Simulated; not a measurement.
A plane-wave DFT run (scalar-relativistic PAW potentials unless the input names others): input and command.

```yaml
crystal:
  lattice:
    - [4.28007775, 0.0, 0.0]
    - [0.0, 4.28007775, 0.0]
    - [0.0, 0.0, 4.28007775]
  atoms:
    - { symbol: Mg, position: [0.0, 0.5, 0.5] }
    - { symbol: Mg, position: [0.5, 0.0, 0.5] }
    - { symbol: Mg, position: [0.5, 0.5, 0.0] }
    - { symbol: Zn, position: [0.0, 0.0, 0.0] }
    - { symbol: O, position: [0.5, 0.0, 0.0] }
    - { symbol: O, position: [0.5, 0.5, 0.5] }
    - { symbol: O, position: [0.0, 0.0, 0.5] }
    - { symbol: O, position: [0.0, 0.5, 0.0] }
basis:
  ecutwfc: 420
kpoints:
  mp_grid: { grid: [6, 6, 6] }
hamiltonian:
  xc: pbe
scf:
  occupations: { method: gaussian, width: 0.02 }
  max_iter: 100
output:
  forces: true
  eigenvalues: true
  stress: true
relax:
  adjacent_minimum: "off"
  f_tol: 0.005
  max_steps: 2
  cell: { stress_tol: 0.05 }
```

```bash
dft run input.yaml --threads 4 --pin off --max-ram 9216MiB --backend cpu --events-out ev --progress --plain --runs-dir out
```

Abridged log:
```
Basis set: ecut = 420 eV, 1551 PW (Γ), exchange–correlation on 60×60×60 points (8 copies of the dense FFT grid, shifted against one another)
Bands: 41, of which v1, the nominal top of the filled ones, is band 33 counted from 1 (32 counted from 0)
Symmetry: 48 space group operations
k-points: 20 of 216
SCF iter   1: F=—  HF=-11368.996716 eV  |F-HF|=—  |Δ(HF+E_count)|=         —  Δρ=1.28e-3  dr2=6.75e-4  ethr=1.77e-3  ⟨swp⟩=6.1  Hψ=3427  notcnv=0  defer=1
SCF iter   2: F=—  HF=-11368.996465 eV  |F-HF|=—  |Δ(HF+E_count)|=   2.51e-4  Δρ=4.03e-4  dr2=1.42e-4  ethr=1.02e-6  ⟨swp⟩=2.2  Hψ=1681  notcnv=0  defer=25
SCF iter   3: F=—  HF=-11368.996583 eV  |F-HF|=—  |Δ(HF+E_count)|=   1.18e-4  Δρ=3.36e-4  dr2=7.61e-5  ethr=2.16e-7  ⟨swp⟩=2.0  Hψ=1081  notcnv=0  defer=25
SCF iter   4: F=—  HF=-11368.995167 eV  |F-HF|=—  |Δ(HF+E_count)|=   1.42e-3  Δρ=7.59e-5  dr2=6.12e-6  ethr=1.15e-7  ⟨swp⟩=2.1  Hψ=1342  notcnv=0  defer=25
SCF iter   5: F=—  HF=-11368.995167 eV  |F-HF|=—  |Δ(HF+E_count)|=   2.49e-7  Δρ=2.78e-5  dr2=1.13e-6  ethr=9.27e-9  ⟨swp⟩=2.0  Hψ=1108  notcnv=0  defer=25
SCF iter   6: F=-11368.995166 eV  HF=-11368.995166 eV  |F-HF|=5.33e-8  |Δ(HF+E_count)|=   2.64e-7  Δρ=7.93e-6  dr2=8.08e-8  ethr=1.52e-10  ⟨swp⟩=6.8  Hψ=3815  notcnv=0
SCF 1 converged in 6 iterations: F = -11368.995166 eV  dr2 = 8.08e-8
relax step   1: F+E_penalty+E_count = -11368.99516620 eV  Δ(F+E_penalty+E_count) = +0.000e0 eV  max|allowed force component| = 4.449e-29 eV/Å  Δτ_max = 0.0000 Å  P = -0.509 GPa  Ω = 78.407 Å³  (6 SCF iters, dr2 threshold 1.00e-7 eV, accepted)
Crystal: 8 atoms, lattice volume = 78.281 Å³
Initial density: handed on by an earlier stage of this run
Initial wavefunctions: those handed on with the density
SCF iter   1: F=—  HF=-11368.997429 eV  |F-HF|=—  |Δ(HF+E_count)|=         —  Δρ=1.65e-4  dr2=1.71e-5  ethr=3.07e-8  ⟨swp⟩=2.0  Hψ=3462  notcnv=0
SCF iter   2: F=—  HF=-11368.995993 eV  |F-HF|=—  |Δ(HF+E_count)|=   1.44e-3  Δρ=7.45e-5  dr2=4.18e-6  ethr=2.59e-8  ⟨swp⟩=2.0  Hψ=1474  notcnv=0
SCF iter   3: F=—  HF=-11368.995992 eV  |F-HF|=—  |Δ(HF+E_count)|=   1.17e-6  Δρ=3.41e-5  dr2=7.16e-7  ethr=6.33e-9  ⟨swp⟩=2.0  Hψ=1161  notcnv=0
SCF iter   4: F=—  HF=-11368.995992 eV  |F-HF|=—  |Δ(HF+E_count)|=   1.93e-7  Δρ=1.36e-5  dr2=1.62e-7  ethr=1.08e-9  ⟨swp⟩=2.0  Hψ=1133  notcnv=0
SCF iter   5: F=—  HF=-11368.995992 eV  |F-HF|=—  |Δ(HF+E_count)|=   3.25e-9  Δρ=4.05e-6  dr2=2.04e-8  ethr=2.46e-10  ⟨swp⟩=2.1  Hψ=1217  notcnv=0
SCF iter   6: F=—  HF=-11368.995992 eV  |F-HF|=—  |Δ(HF+E_count)|=   3.98e-9  Δρ=1.32e-6  dr2=1.61e-9  ethr=3.09e-11  ⟨swp⟩=2.0  Hψ=1174  notcnv=0
SCF iter   7: F=—  HF=-11368.995992 eV  |F-HF|=—  |Δ(HF+E_count)|=  2.24e-10  Δρ=3.89e-7  dr2=1.36e-10  ethr=2.44e-12  ⟨swp⟩=2.0  Hψ=1480  notcnv=0
SCF iter   8: F=-11368.995992 eV  HF=-11368.995992 eV  |F-HF|=1.82e-12  |Δ(HF+E_count)|=  1.64e-11  Δρ=5.76e-8  dr2=1.33e-12  ethr=1.00e-12  ⟨swp⟩=4.0  Hψ=2654  notcnv=0
SCF 2 converged in 8 iterations: F = -11368.995992 eV  dr2 = 1.33e-12
relax step   2: F+E_penalty+E_count = -11368.99599161 eV  Δ(F+E_penalty+E_count) = -8.254e-4 eV  max|allowed force component| = 8.045e-30 eV/Å  Δτ_max = 0.0000 Å  P = -0.253 GPa  Ω = 78.281 Å³  energy of the carried Pulay correction = +5.247e-4 eV  (8 SCF iters, accepted)
Step failed. What follows is not a result of the run: it is the report of the last solve that finished, which converged after 8 SCF iterations.
Free energy (F): -11368.995992 eV
Harris-Foulkes:  -11368.995992 eV  (|F-HF|=1.82e-12)
Internal energy: -11368.995992 eV  (E = F + TS)
E sigma→0 (E₀):  -11368.995992 eV
Fermi energy:    9.974501 eV
--- Forces (eV/Å), atoms counted from 1 ---
  atom   1  Mg     0.00000000     0.00000000     0.00000000
  atom   2  Mg     0.00000000     0.00000000     0.00000000
  atom   3  Mg     0.00000000     0.00000000     0.00000000
  atom   4  Zn     0.00000000     0.00000000     0.00000000
  atom   5  O      0.00000000     0.00000000     0.00000000
  atom   6  O      0.00000000     0.00000000     0.00000000
  atom   7  O      0.00000000     0.00000000     0.00000000
  atom   8  O      0.00000000     0.00000000     0.00000000
--- Stress (GPa, compression-positive) ---
       -0.917860       0.000000       0.000000
        0.000000      -0.917860       0.000000
        0.000000       0.000000      -0.917860
  P = ⅓ Tr σ = -0.9179 GPa (-9.179 kbar)
End of that report.
this run last wrote the structure of step 2 to <dir>
```

Problem. What is wrong with this input?

Solution. The fault is too few relaxation steps (relax.max_steps: 80 → 2, the first being the value of the sound run). Setting it back cures it. The log, from which this was withheld above, says: «Error: variable-cell relaxation did not converge after 2 steps: max|allowed force component| = 8.04e-30 eV/Å (threshold 5.0e-3), largest principal stress residual = 2.53e-1 GPa on the free part of the cell (threshold 5.0e-2). Raise `relax.max_steps` over both its present limit and 2, loosen the thresholds …» The run stopped without converging. A reference run from the same start on usual settings converged, and the end of its own relaxation has pressure -0.02 GPa, largest force 0.000 eV/Å, gap on the mesh 2.14 eV.

It took 2.5 s on 4 threads of Arm Neoverse V1, on a shared host, peak memory 0.41 GiB.